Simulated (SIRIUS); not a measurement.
## TiAu under changes of volume

One of the cells (17.572 Å³/atom); the others are scaled copies at fixed shape and fractional positions:

```xyz
2
Lattice="3.2756 0.0000 0.0000 0.0000 3.2756 0.0000 0.0000 0.0000 3.2756" Properties=species:S:1:pos:R:3 pbc="T T T"
Au    0.0000    0.0000    0.0000
Ti    1.6378    1.6378    1.6378
```

Measurements of this composition are mostly on another form, of space group No. 51.

| Item | Value |
| --- | --- |
| Program | SIRIUS 7.10.0 |
| Functional | PBEsol |
| Potentials or basis | PseudoDojo 0.4.1 PBEsol standard (scalar relativistic) |
| Cutoff | 1152 eV |
| Density cutoff | 4606 eV |
| k mesh | 8 × 8 × 8 |
| Occupations | fermi-dirac, width 0.05 eV |
| Spin | no spin polarisation |

| volume (Å³/atom) | energy over the lowest point (meV/atom) | pressure (GPa) |
| --- | --- | --- |
| 16.194 | 5.72 | 4.6 |
| 16.538 | 0.00 | 1.0 |
| 16.883 | ? | ? |
| 17.572 | 23.74 | -7.7 |
| 17.917 | 42.84 | -9.9 |
| 18.261 | 66.49 | -11.9 |

Task: What does the run at 16.883 Å³/atom give?

Result: Energy over the lowest point 1.63 meV/atom; pressure -2.3 GPa.

Worked out: A Birch-Murnaghan fit of order 3 (a polynomial in V^(-2/3)) to the other rows has its minimum at 16.63 Å³/atom with B0 = V·E''(V) = 160 GPa and B' = 4.7. It gives 1.63 meV/atom at 16.883 Å³/atom, against the run's 1.63, and -dE/dV = -2.3 GPa, against -2.3.

Energies are extrapolated to zero smearing.

Timing: 6 timed runs behind this (PBEsol single point; inputs of 2 atoms) took 51 to 55 s of wall time each (median 54 s), on one thread of Arm Neoverse V2. The hosts were shared with other jobs.
